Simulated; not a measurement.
Crystal: RbFe2As2.

```
CELL_PARAMETERS angstrom
-1.81906 1.81906 7.71132
1.81906 -1.81906 7.71132
1.81906 1.81906 -7.71132
ATOMIC_POSITIONS crystal
Rb 0.00000 0.00000 0.00000
As 0.65047 0.65047 0.00000
As 0.34953 0.34953 0.00000
Fe 0.25000 0.75000 0.50000
Fe 0.75000 0.25000 0.50000
```

The cell is a database's computed one.

```yaml
Program: an electronic-structure code
Task: relaxation of cell and atoms
Functional: PBEsol
Potentials_or_basis: JTH PAW
Cutoff: "1350 eV (not typed: the program's choice for these potentials)"
k_mesh: 10 × 10 × 10
Occupations: fermi-dirac, width 0.05 eV
Spin: collinear spin, ferromagnetic start
Starting_moments: "[0.0, 0.0, 0.0, 3.0, 3.0] μB"
```

At the start: volume 20.41 Å³/atom.

Q: Where does the relaxation end?

A: It ends after 7 steps and the volume is 19.79 Å³/atom (-3.1 %); space group I4/mmm (No. 139, to 0.05 Å); moment 1.47 μB per cell.

The path:
```csv
step,energy change (eV),largest force (eV/Å),volume (Å³)
1,0.0000,0.9532,102.07
2,-0.0921,0.6017,99.91
3,-0.1352,0.3100,97.82
4,-0.1460,0.0336,98.88
5,-0.1467,0.0066,98.93
6,-0.1468,0.0034,98.94
7,-0.1466,0.0034,98.94
```

Final structure:
```
Rb As Fe
1.0
    -1.84136    1.84136    7.29543
     1.84136   -1.84136    7.29543
     1.84136    1.84136   -7.29543
Rb As Fe
1 2 2
Direct
  0.00000 0.00000 0.00000
  0.65461 0.65461 0.00000
  0.34539 0.34539 0.00000
  0.25000 0.75000 0.50000
  0.75000 0.25000 0.50000
```

Caveat: the plane-wave basis is chosen anew once the cell has moved, so the energies of steps on either side of that aren't comparable; only a ferromagnetic start was run, and an antiferromagnetic order may lie lower in energy.

Cost: the PBEsol cell relaxation behind this (5 atoms in its input) took 17 min on 2 threads of Arm Neoverse V2, with a peak memory of 3.2 GiB. The command was `dft run input.yaml --threads 2 --pin off --max-ram 5632MiB --backend cpu --events-out ev --progress --plain --runs-dir out`. The host was shared, so the time is rough. The program was a development build.
